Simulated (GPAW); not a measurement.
The system is NiO.

```
Ni O
1.0
     0.00000    2.08590    2.08590
     2.08590    0.00000    2.08590
     2.08590    2.08590    0.00000
Ni O
1 1
Direct
  0.00000 0.00000 0.00000
  0.50000 0.50000 0.50000
```

| Item | Value |
| --- | --- |
| Program | GPAW 26.7.0 |
| Task | relaxation of cell and atoms |
| Functional | PBEsol |
| Dispersion | D3 |
| Potentials or basis | PAW data sets generated in the run's folder for this functional |
| Cutoff | 800 eV |
| Basis | pw |
| k mesh | 9 × 9 × 9 |
| Occupations | fermi-dirac, width 0.05 eV |
| Spin | collinear spin, ferromagnetic start |
| Starting moments | [1.0, 0.0] μB |

At the start: pressure -6.6 GPa; volume 9.08 Å³/atom.

Q: Where does the relaxation end?

A: Over 4 steps the energy falls by 6.4 meV/atom and the volume is 8.79 Å³/atom (-3.1 %); space group Fm-3m (No. 225, to 0.05 Å); moment 1.06 μB per cell.

The path:
```csv
step,energy change (eV),largest force (eV/Å),pressure (GPa),volume (Å³)
1,0.0000,0.0000,-6.61,18.15
2,-0.0057,0.0000,-5.19,18.01
3,-0.0125,0.0000,1.11,17.50
4,-0.0129,0.0000,-0.02,17.59
```

Final structure:
```
Ni O
1.0
     0.00000    2.06414    2.06414
     2.06414    0.00000    2.06414
     2.06414    2.06414    0.00000
Ni O
1 1
Cartesian
  0.0000 0.0000 0.0000
  2.0641 2.0641 2.0641
```

Caveat: each step starts from the last one's moments, so a moment once lost doesn't come back; the stock nickel data set gives pressures a few GPa off other programs; the real-space grid changes only in steps as the cell moves; a cell with one magnetic atom can't hold antiferromagnetic order, which such compounds often take; pairwise dispersion overbinds metals, which lowers pressure and volume.

The PBEsol+D3 cell relaxation behind this (2 atoms in its input) took 1.7 min on one thread of Arm Neoverse V2. The host was shared with other jobs.
